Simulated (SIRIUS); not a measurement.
Crystal: CdCl2.

```
Cd Cl
1.0
     1.92500    1.11140    5.82000
    -1.92500    1.11140    5.82000
     0.00000   -2.22280    5.82000
Cd Cl
1 2
Direct
  0.00000 0.00000 0.00000
  0.75000 0.75000 0.75000
  0.25000 0.25000 0.25000
```

Base run:

```yaml
Program: SIRIUS 7.12.0
Functional: PBEsol
Potentials_or_basis: all-electron FP-LAPW
Cutoff: 158 eV
Basis: apw+lo standard
k_mesh: 8 × 8 × 8
Occupations: fermi-dirac, width 0.05 eV
Spin: no spin polarisation
```

Its results: band gap on the k mesh 3.27 eV, indirect (least direct gap 3.48 eV); largest force 0.323 eV/Å.

**Question.** The run is repeated on the same cell with these changes: functional from PBEsol to LDA. What comes out?

**Answer.** Band gap on the k mesh 3.08 eV, indirect (least direct gap 3.29 eV); largest force 0.466 eV/Å.

Caveats: the cell's inner coordinates are idealised or old, which leaves forces on the atoms.

A k mesh can miss the band edges.

Wall time of the runs with 3 atoms in the input: LDA band structure, 3 min; PBEsol band structure, 3.2 min. They ran on one thread of Arm Neoverse V1. This isn't a like-for-like benchmark. The hosts were shared, so the times are rough.
